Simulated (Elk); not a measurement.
## TbO2: Fourier components of the all-electron density

```
Tb O
1.0
     0.00000    2.73597    2.73597
     2.73597    0.00000    2.73597
     2.73597    2.73597    0.00000
Tb O
1 2
Direct
  0.00000 0.00000 0.00000
  0.75000 0.75000 0.75000
  0.25000 0.25000 0.25000
```

Atoms are numbered in the order listed.

The cell is the one relaxed in the Materials Project (mp-2458), not relaxed further here; entries there can be hypothetical.

Semilocal functionals without a Hubbard term describe localised f shells poorly; where the shell is localised, the real material differs.

Runs of this kind can end on a higher state of the open shell or of the magnetic order, so this needn't be the ground state of the method.

No spin–orbit coupling, which matters for the heavy atoms here.

The calculation used DFT, PBE, all-electron APW+lo, Dirac cores, scalar-relativistic bands (Elk 11.2.3 with local patches).

Settings: a Γ-centred 9×9×9 k mesh, Fermi–Dirac smearing of 0.0544 eV, R·Kmax = 8 on the mean sphere radius, lmax = 10, spin-polarised from start moments Tb1 up, O2 up, O3 up, ending with a cell moment of 6.97 μB; no run of a second program bears this one out, and levels, gaps and moments can depend on Elk's basis and start.

|F| is in electrons for the cell listed above (3 atoms), for atoms at rest (no thermal factor, no anomalous dispersion); h k l refer to that cell's reciprocal vectors, one member of each set of equal d and |F|.

| h k l | count | d (Å) | sin θ/λ (1/Å) | F modulus (e) |
| --- | --- | --- | --- | --- |
| 1 0 0 | 8 | 3.1592 | 0.158 | 56.47 |
| 1 0 1 | 6 | 2.7360 | 0.183 | ? |
| 1 0 -1 | 12 | 1.9346 | 0.258 | 59.20 |
| 2 1 2 | 24 | 1.6499 | 0.303 | 46.67 |
| 0 2 0 | 8 | 1.5796 | 0.317 | 38.11 |
| 2 0 2 | 6 | 1.3680 | 0.366 | ? |
| 0 2 -1 | 24 | 1.2554 | 0.398 | 41.17 |
| 2 -1 1 | 24 | 1.2236 | 0.409 | ? |
| 3 2 3 | 24 | 1.1170 | 0.448 | 43.87 |
| 3 0 0 | 8 | 1.0531 | 0.475 | 37.27 |
| 1 -2 -2 | 24 | 1.0531 | 0.475 | 37.32 |
| 4 2 2 | 12 | 0.9673 | 0.517 | 39.99 |

(1) Fill in the row 1 0 1.

(2) Fill in the row 2 0 2.

(3) Fill in the row 2 -1 1.

(4) What is F(000)?

Results:

(1) |F| = 42.28 e.

(2) |F| = 49.49 e.

(3) |F| = 34.73 e.

(4) The number of electrons in the cell, 81.

Run time: the Elk run behind this (3 atoms in its input) needed 4.3 min on one thread (processor not recorded).
